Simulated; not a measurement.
# BiO (R3m): convergence with smearing width

Aim: find how far smearing width must go before the results for BiO settle, at r2SCAN. This setting moves, with any that are tied to it; all else stays.

Program: an electronic-structure code. These are calculated values, not measurements. Logs are shortened: lines on timing, memory, paths and dates and some standing lists are left out, and cuts for length are marked.

### Step 1. The structure

It takes space group R3m (No. 160, trigonal). Conventional cell: a = 4.000 Å, b = 4.000 Å, c = 9.367 Å, α = 90.00°, β = 90.00°, γ = 120.00°. Bi (site symmetry 3m) is surrounded by 4 O at 2.41 to 2.44 Å. O (site symmetry 3m) is surrounded by 4 Bi at 2.41 to 2.44 Å.

The cell comes from a database or a generator and needn't be the stable form of this composition.

### Step 2. With smearing width 0.3 eV

input.yaml

```yaml
crystal:
  lattice:
    - [1.9998985427, 1.154641962, 3.1223286876]
    - [-1.9998985427, 1.154641962, 3.1223286876]
    - [0.0, -2.309283924, 3.1223286876]
  atoms:
    - { symbol: Bi, position: [0.007272, 0.007272, 0.007272] }
    - { symbol: O, position: [0.267728, 0.267728, 0.267728] }
hamiltonian:
  xc: r2scan
  pseudopotentials: { kind: paw_fr }
magnetization:
  noncollinear: true
  spin_orbit: true
kpoints:
  mp_grid: { grid: [7, 7, 7] }
scf:
  occupations: { method: gaussian, width: 0.3 }
output:
  forces: true
  stress: true
  eigenvalues: true
```

Potentials or basis: built-in PAW.

On the command line:

```bash
$ dft run input.yaml --threads 2 --pin off --max-ram 5632MiB --backend cpu --events-out ev --progress --plain --runs-dir out
```

It took 17 s on 2 threads of Arm Neoverse V2, shared host; peak memory 0.61 GiB.

What came out:

```
Free energy            : -12944.0602 eV
Pressure               : 0.5 GPa
Largest force          : 0.068 eV/Å
Band gap on the k mesh : none (metal or under the smearing width)
```

### Step 3. With smearing width 0.2 eV

input.yaml: that of step 2 with these lines changed.

```diff
@@ -17,3 +17,3 @@
 scf:
-  occupations: { method: gaussian, width: 0.3 }
+  occupations: { method: gaussian, width: 0.2 }
 output:
```

Potentials or basis: built-in PAW.

On the command line:

```bash
$ dft run input.yaml --threads 2 --pin off --max-ram 5632MiB --backend cpu --events-out ev --progress --plain --runs-dir out
```

Run time: 17 s. Hardware: 2 threads of Arm Neoverse V2, shared host; peak memory 0.61 GiB.

What came out:

```
Free energy            : -12944.0374 eV
Pressure               : 0.5 GPa
Largest force          : 0.079 eV/Å
Band gap on the k mesh : none (metal or under the smearing width)
```

### Step 4. With smearing width 0.15 eV

input.yaml: that of step 3 with these lines changed.

```diff
@@ -17,3 +17,3 @@
 scf:
-  occupations: { method: gaussian, width: 0.2 }
+  occupations: { method: gaussian, width: 0.15 }
 output:
```

On the command line:

```bash
$ dft run input.yaml --threads 2 --pin off --max-ram 5632MiB --backend cpu --events-out ev --progress --plain --runs-dir out
```

Run time: 17 s. Hardware: 2 threads of Arm Neoverse V2, shared host; peak memory 0.61 GiB.

Results:

- Free energy: -12944.0291 eV
- Pressure: 0.5 GPa
- Largest force: 0.084 eV/Å
- Band gap on the k mesh: none (metal or under the smearing width)

### Step 5. With smearing width 0.1 eV

input.yaml: that of step 4 with these lines changed.

```diff
@@ -17,3 +17,3 @@
 scf:
-  occupations: { method: gaussian, width: 0.15 }
+  occupations: { method: gaussian, width: 0.1 }
 output:
```

On the command line:

```bash
$ dft run input.yaml --threads 2 --pin off --max-ram 5632MiB --backend cpu --events-out ev --progress --plain --runs-dir out
```

Run time: 17 s. Hardware: 2 threads of Arm Neoverse V2, shared host; peak memory 0.61 GiB.

Results:

```yaml
Free_energy: -12944.0234 eV
Pressure: 0.5 GPa
Largest_force: 0.089 eV/Å
Band_gap_on_the_k_mesh: none (metal or under the smearing width)
```

### Step 6. With smearing width 0.05 eV

input.yaml: that of step 5 with these lines changed.

```diff
@@ -17,3 +17,3 @@
 scf:
-  occupations: { method: gaussian, width: 0.1 }
+  occupations: { method: gaussian, width: 0.05 }
 output:
```

Potentials or basis: built-in PAW.

On the command line:

```bash
$ dft run input.yaml --threads 2 --pin off --max-ram 5632MiB --backend cpu --events-out ev --progress --plain --runs-dir out
```

Wall time 17 s (2 threads of Arm Neoverse V2, shared host); peak memory 0.61 GiB.

Results (log left out):

```
Free energy            : -12944.0200 eV
Pressure               : 0.4 GPa
Largest force          : 0.091 eV/Å
Band gap on the k mesh : none (metal or under the smearing width)
```

### Step 7. With smearing width 0.025 eV

input.yaml: that of step 6 with these lines changed.

```diff
@@ -17,3 +17,3 @@
 scf:
-  occupations: { method: gaussian, width: 0.05 }
+  occupations: { method: gaussian, width: 0.025 }
 output:
```

On the command line:

```bash
$ dft run input.yaml --threads 2 --pin off --max-ram 5632MiB --backend cpu --events-out ev --progress --plain --runs-dir out
```

Run time: 17 s. Hardware: 2 threads of Arm Neoverse V2, shared host; peak memory 0.61 GiB.

Results (log left out):

```yaml
Free_energy: -12944.0188 eV
Pressure: 0.4 GPa
Largest_force: 0.095 eV/Å
Band_gap_on_the_k_mesh: none (metal or under the smearing width)
```

### Step 8. With smearing width 0.01 eV

input.yaml: that of step 7 with these lines changed.

```diff
@@ -17,3 +17,3 @@
 scf:
-  occupations: { method: gaussian, width: 0.025 }
+  occupations: { method: gaussian, width: 0.01 }
 output:
```

On the command line:

```bash
$ dft run input.yaml --threads 2 --pin off --max-ram 5632MiB --backend cpu --events-out ev --progress --plain --runs-dir out
```

Run time: 17 s. Hardware: 2 threads of Arm Neoverse V2, shared host; peak memory 0.61 GiB.

The run converged. Its results:

```yaml
Free_energy: -12944.0183 eV
Pressure: 0.4 GPa
Largest_force: 0.095 eV/Å
Band_gap_on_the_k_mesh: none (metal or under the smearing width)
```

### Step 9. With smearing width 0.005 eV

input.yaml: that of step 8 with these lines changed.

```diff
@@ -17,3 +17,3 @@
 scf:
-  occupations: { method: gaussian, width: 0.01 }
+  occupations: { method: gaussian, width: 0.005 }
 output:
```

Potentials or basis: built-in PAW.

On the command line:

```bash
$ dft run input.yaml --threads 2 --pin off --max-ram 5632MiB --backend cpu --events-out ev --progress --plain --runs-dir out
```

The program printed:

```text
Warning: RAYON_NUM_THREADS=2 ignored (pool sized by the plan → 2); use --threads N
Engine: dft, aarch64-unknown-linux-gnu
Pseudopotentials: kind: paw_fr
Pseudopotential: Bi, paw_fr, valence charge 15, recommended cutoff 500 eV (meta_gga), Bi.paw#standard-fr
Pseudopotential: O, paw_fr, valence charge 6, recommended cutoff 500 eV (meta_gga), O.paw#standard-fr
Functional definition: r2SCAN
  parameter k0 = 0.174
  parameter k1 = 0.065
  parameter a1 = 4.9479
  exchange = r2scan_x(k0 = k0, k1 = k1, a1 = a1)
  correlation = r2scan_c
non-collinear run that drives no moment, with spin-orbit: no starting moment large enough to seed its density (crystal.atoms[].spin), no starting occupations that ask for one, no magnetisation constraint and no magnetic field, so the semilocal B_xc is pinned to zero
Crystal: 2 atoms, lattice volume = 43.260 Å³
Basis set: ecut = 500 eV, 1097 PW (Γ), exchange–correlation on 120×120×120 points (64 copies of the dense FFT grid, shifted against one another)
Bands: 30, of which v1, the nominal top of the filled ones, is band 21 counted from 1 (20 counted from 0)
Symmetry: 6 space group operations + 6 with time reversal
Magnetic group: BNS 160.66 (UNI 1296), of the structure as read, at distance tolerance 3.5e-5 Å
k-points: 44 of 343 (time reversal used)
Projection manifold: j_resolved (fully-relativistic pseudo-atomic orbitals)
Non-local potential: Bi, projectors of the file, l = 0: 2, l = 1: 4, l = 2: 4, l = 3: 4
Non-local potential: O, projectors of the file, l = 0: 2, l = 1: 4, l = 2: 2
PAW form: soft (Blöchl's): semilocal exchange-correlation on the pseudo side does not see the compensation charge
PAW frozen core: Bi, regenerated for the run's functional (the file was generated under x = pbe(κ = 0.804, μ = 0.2195149727645171), c = pbe(β = 0.06672455060314922))
PAW frozen core: O, regenerated for the run's functional (the file was generated under x = pbe(κ = 0.804, μ = 0.2195149727645171), c = pbe(β = 0.06672455060314922))
PAW one-centre angular grid: Bi, 590 points (default); XC on 285 of its mesh's 2899 points in the sphere
PAW one-centre angular grid: O, 302 points (default); XC on 160 Gauss nodes
Initial density: superposition of atomic densities (chi_scale 0.1, normalization cell, long waves kept (reshape's long-wave potential 0.00 eV rms))
Initial wavefunctions: pseudopotential atomic-orbital guess
Functional: x = r2scan, c = r2scan; τ floored in thin density (d = 2e-4 eV/Å³)
iter 1 solved again at ethr=1.94e-3 eV; its pass at ethr=3.10e-3 eV (dr2=4.07e-1 eV) is discarded
SCF iter   1: F=—  HF=-12944.060175 eV  |F-HF|=—  |Δ(HF+E_count)|=         —  Δρ=3.40e-2  dr2=4.03e-1  dr2_τ=3.60e-3  dr2_m=0.00e0 (ungated)  ethr=1.94e-3  |M|=0.00e0 ∫|m|=0.00e0 μB  |m|>n=0.0e0 m-floor=0.0e0 τ_xc=0.0e0  β_m=0.30  ⟨swp⟩=1.5  Hψ=8945  notcnv=0
preconditioner: auto → none  [insulator: Δε(μ)=0.010 eV  Ē_g=10.790 eV  σ=0.005 eV  W_gap=0.81  n_scr=14 (ndim 8)  ℏωp=16.9 eV  f_vac=0.004  D(μ)=3.50/eV (n_scr^D=50)  ε∞_Penn≈3.5]
SCF iter   2: F=—  HF=-12944.006923 eV  |F-HF|=—  |Δ(HF+E_count)|=   5.33e-2  Δρ=1.80e-2  dr2=1.35e-1  dr2_τ=1.78e-3  dr2_m=0.00e0 (ungated)  ethr=1.92e-3  |M|=0.00e0 ∫|m|=0.00e0 μB  |m|>n=0.0e0 m-floor=0.0e0 τ_xc=0.0e0  β_m=0.42  ⟨swp⟩=3.1  Hψ=2684  notcnv=0  defer=1
SCF iter   3: F=—  HF=-12944.017988 eV  |F-HF|=—  |Δ(HF+E_count)|=   1.11e-2  Δρ=1.54e-2  dr2=6.14e-2  dr2_τ=3.16e-3  dr2_m=0.00e0 (ungated)  ethr=6.44e-4  |M|=0.00e0 ∫|m|=0.00e0 μB  |m|>n=0.0e0 m-floor=0.0e0 τ_xc=0.0e0  β_m=0.38  ⟨swp⟩=3.5  Hψ=2811  notcnv=0  defer=72
SCF iter   4: F=—  HF=-12944.015426 eV  |F-HF|=—  |Δ(HF+E_count)|=   2.56e-3  Δρ=3.84e-3  dr2=3.18e-3  dr2_τ=7.11e-5  dr2_m=0.00e0 (ungated)  ethr=2.92e-4  |M|=0.00e0 ∫|m|=0.00e0 μB  |m|>n=0.0e0 m-floor=0.0e0 τ_xc=0.0e0  β_m=0.56  ⟨swp⟩=2.4  Hψ=1959  notcnv=0  defer=130
SCF iter   5: F=—  HF=-12944.018090 eV  |F-HF|=—  |Δ(HF+E_count)|=   2.66e-3  Δρ=5.64e-4  dr2=8.82e-5  dr2_τ=1.62e-6  dr2_m=0.00e0 (ungated)  ethr=1.51e-5  |M|=0.00e0 ∫|m|=0.00e0 μB  |m|>n=0.0e0 m-floor=0.0e0 τ_xc=0.0e0  β_m=0.64  ⟨swp⟩=3.2  Hψ=2419  notcnv=0  defer=138
SCF iter   6: F=—  HF=-12944.018209 eV  |F-HF|=—  |Δ(HF+E_count)|=   1.20e-4  Δρ=1.88e-4  dr2=1.70e-5  dr2_τ=1.74e-7  dr2_m=0.00e0 (ungated)  ethr=4.20e-7  |M|=0.00e0 ∫|m|=0.00e0 μB  |m|>n=0.0e0 m-floor=0.0e0 τ_xc=0.0e0  β_m=0.66  ⟨swp⟩=2.2  Hψ=2263  notcnv=0  defer=138
SCF iter   7: F=—  HF=-12944.018218 eV  |F-HF|=—  |Δ(HF+E_count)|=   8.84e-6  Δρ=4.24e-5  dr2=8.99e-7  dr2_τ=1.50e-8  dr2_m=0.00e0 (ungated)  ethr=8.08e-8  |M|=0.00e0 ∫|m|=0.00e0 μB  |m|>n=0.0e0 m-floor=0.0e0 τ_xc=0.0e0  β_m=0.68  ⟨swp⟩=2.0  Hψ=2130  notcnv=0  defer=138
SCF iter   8: F=-12944.018219 eV  HF=-12944.018219 eV  |F-HF|=2.90e-8  |Δ(HF+E_count)|=   7.88e-7  Δρ=1.40e-5  dr2=5.07e-8  dr2_τ=4.04e-10  dr2_m=0.00e0 (ungated)  ethr=4.76e-10  |M|=0.00e0 ∫|m|=0.00e0 μB  |m|>n=0.0e0 m-floor=0.0e0 τ_xc=0.0e0  ⟨swp⟩=9.6  Hψ=7317  notcnv=0
SCF 1 converged in 8 iterations: F = -12944.018219 eV  dr2 = 5.07e-8
SCF converged after 8 iterations
Magnetization: |M| = 0.0000 μB,  M = (+0.0000, +0.0000, +0.0000) μB
Absolute magnetization: 0.0000 μB (∫|m|)
  site 0: m = (+0.0000, +0.0000, +0.0000) μB, |m| = 0.0000 μB  (R = 0.99 Å)
  site 1: m = (+0.0000, +0.0000, +0.0000) μB, |m| = 0.0000 μB  (R = 0.99 Å)
Free energy (F): -12944.018219 eV
Harris-Foulkes:  -12944.018219 eV  (|F-HF|=2.90e-8)
Internal energy: -12944.018138 eV  (E = F + TS)
E sigma→0 (E₀):  -12944.018178 eV
Entropy (-TS):   -0.000081 eV (-0.041 meV/atom)
Fermi energy:    9.624295 eV
--- Per-component energies (eV) ---
  E_band       = -130.315268
  E_kinetic    = 475.765443
  E_local      = -1899.250769  (includes V_loc(G=0)·N_el)
  E_nonlocal   = 611.651414
  E_hartree    = 629.106658
  E_xc         = -214.687906
  E_vxc        = -262.680326  (∫ρ·V_xc dr)
  E_paw        = -10814.037493  (= ΣΔE_a)
  E_vpaw       = -331.809163  (= ΣTr[D̂ρ^β])
  E_aug_tail   = 0.000720  (compensation charges beyond the density's cutoff)
  E_vtau       = 17.791417  (kinetic-family band-sum trace: ∫τ·v_τ [+ j·A + Jᵃ·Aᵃ] dr)
  E_ewald      = -1733.383738
  E_core_change = 0.817534  (= ΣΔE_core)
  E_smearing   = -0.000081  (= −TS)
  E_closure    = 0.000000  (closes the sum)
  Σ components = -12944.018219   (vs F -12944.018219, Δ=0.00e0)
--- Forces (eV/Å), atoms counted from 1 ---
  atom   1  Bi     0.00000000     0.00000000    -0.09275849
  atom   2  O      0.00000000    -0.00000000     0.09271414
  max |Σ_I F_I| component: 4.44e-5 eV/Å
--- Stress (GPa, compression-positive) ---
        0.446309       0.000000      -0.000000
        0.000000       0.446309      -0.000000
       -0.000000       0.000000       0.079817
  P = ⅓ Tr σ = 0.3241 GPa (3.241 kbar)
--- Band table (eV; the first three rows and the last of 44) ---
  k-point 0: bands = ["-16.3112", "-16.3112", "-16.3038", "-16.3038", "-13.3338", "-13.3338", "-13.3091", "-13.3091", "-13.3011", "-13.3011", "-10.9845", "-10.9845", "-0.6965", "-0.6965", "5.1301", "5.1301", "5.2828", "5.2828", "5.4906", "5.4906", "10.1804", "10.1804", "12.9962", "12.9962", "13.2430", "13.2430", "15.7537", "15.7537", "20.3822", "20.3822"]
  k-point 1: bands = ["-16.3121", "-16.3115", "-16.3030", "-16.3025", "-13.3491", "-13.3408", "-13.3159", "-13.3126", "-13.2987", "-13.2944", "-10.8654", "-10.8605", "-0.8980", "-0.8960", "5.0063", "5.0309", "5.2703", "5.3161", "5.3671", "5.4482", "9.9985", "10.1631", "12.1806", "12.3617", "13.2577", "13.2728", "17.0873", "17.1239", "19.6315", "19.6643"]
  k-point 2: bands = ["-16.3132", "-16.3129", "-16.3013", "-16.3003", "-13.3814", "-13.3747", "-13.3183", "-13.3171", "-13.2853", "-13.2806", "-10.5787", "-10.5724", "-1.3685", "-1.3662", "4.7494", "4.7502", "5.1365", "5.1441", "5.3269", "5.3369", "9.7744", "9.9289", "11.8232", "12.0007", "13.4050", "13.4102", "17.3236", "17.3415", "19.3081", "19.3765"]
  k-point 43: bands = ["-16.3244", "-16.3123", "-16.2993", "-16.2915", "-13.4466", "-13.4005", "-13.3199", "-13.3067", "-13.2712", "-13.2702", "-10.2110", "-10.1829", "-1.4677", "-1.4640", "3.4078", "3.8742", "4.5083", "4.6166", "5.6121", "5.8607", "9.9728", "9.9769", "11.2170", "11.6422", "12.7441", "12.8506", "17.3128", "17.4674", "19.2210", "19.2259"]
```

It took 17 s on 2 threads of Arm Neoverse V2, shared host; peak memory 0.61 GiB.

Results:

| Item | Value |
| --- | --- |
| Free energy | -12944.0182 eV |
| Pressure | 0.3 GPa |
| Largest force | 0.093 eV/Å |
| Band gap on the k mesh | none (metal or under the smearing width) |

### Step 10. Summary

```
smearing width  energy less the tightest run, at zero smearing (meV/atom)  pressure (GPa)  largest force (eV/Å)  SCF cycles  CPU time (s)  peak memory (GiB)
        0.3 eV                                                      -1.38            0.54                 0.068           8            33               0.61
        0.2 eV                                                      -0.15            0.50                 0.079           8            33               0.61
       0.15 eV                                                      -0.19            0.48                 0.084           8            33               0.61
        0.1 eV                                                      -0.40            0.46                 0.089           8            33               0.61
       0.05 eV                                                      -0.23            0.43                 0.091           8            33               0.61
      0.025 eV                                                      -0.08            0.40                 0.095           8            33               0.61
       0.01 eV                                                      -0.01            0.36                 0.095           8            33               0.61
      0.005 eV                                                       0.00            0.32                 0.093           8            34               0.61
```

Against the tightest run, the energy stays within 1 meV/atom from 0.2 eV on; the pressure stays within 0.1 GPa from 0.025 eV on; the largest force stays within 0.005 eV/Å from 0.1 eV on. Narrower smearing needs a denser k mesh, so at a fixed mesh the narrowest width isn't the most accurate. The tightest run that finished is the yardstick and may itself not be fully converged.

Caveats: the PAW data sets come from PBE, with cores solved anew for the run's functional, which leaves a small shift of forces and pressure.
